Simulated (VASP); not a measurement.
Write the native input for VASP 6.6.1 that does the following.

```yaml
Task: single point
Functional: PBE
Potentials_or_basis: VASP PAW PBE potentials, release 64 (Tl_d, Cl)
Cutoff: 520 eV
k_mesh: 8 × 8 × 8
Occupations: gaussian, width 0.02 eV
Spin: no spin polarisation
Dipole_correction: no
Further_INCAR_settings: ALGO = Normal; EDIFF = 1e-07; NBANDS = 17
```

The structure of TlCl lies in POSCAR:

```
TlCl
1.0
    0.0000000000      2.7663007472      2.7663007472
    2.7663007472      0.0000000000      2.7663007472
    2.7663007472      2.7663007472      0.0000000000
Tl Cl
1 1
Direct
    0.0000000000      0.0000000000      0.0000000000
    0.5000000000      0.5000000000      0.5000000000
```

The cell comes from a database or a generator and needn't be the stable form of this composition.

These files were run (other wordings do the same):

INCAR

```
SYSTEM = TlCl
PREC     = Accurate       ! precision mode
ENCUT    = 520            ! plane-wave cutoff, eV
EDIFF    = 1E-7           ! SCF threshold, eV
ISMEAR   = 0              ! smearing method
SIGMA    = 0.02           ! smearing width, eV
LREAL    = .False.        ! projectors in reciprocal space
LASPH    = .True.         ! aspherical terms in the spheres
NELM     = 80             ! most SCF steps
ALGO     = Normal         ! electronic algorithm
ISIF     = 2              ! what is computed and relaxed
LWAVE    = .False.        ! write WAVECAR
LCHARG   = .True.         ! write CHGCAR
GGA      = PE             ! functional
LELF     = .True.         ! ELF
LVHAR    = .True.       
NBANDS   = 17             ! bands
```

KPOINTS

```
regular mesh
0
Gamma
  8 8 8
  0 0 0
```

Potentials or basis: VASP PAW PBE potentials, release 64 (Tl_d, Cl).

The run is started by

```console
$ cat potpaw_PBE.64/Tl_d/POTCAR potpaw_PBE.64/Cl/POTCAR > POTCAR
$ mpirun -np 1 vasp_std > vasp.out
```

It gave:

The pressure is 29.9 GPa. The band gap on the k mesh is 0.08 eV, direct.

Caveat: the pressure on the cell as given is tens of GPa; spin-orbit coupling is left out, which as a rule narrows the gap of such compounds by several tenths of an eV.

It took 14 s on 1 thread of AMD EPYC 9R45 (Zen 5), with other jobs on the host, peak memory 0.14 GiB.
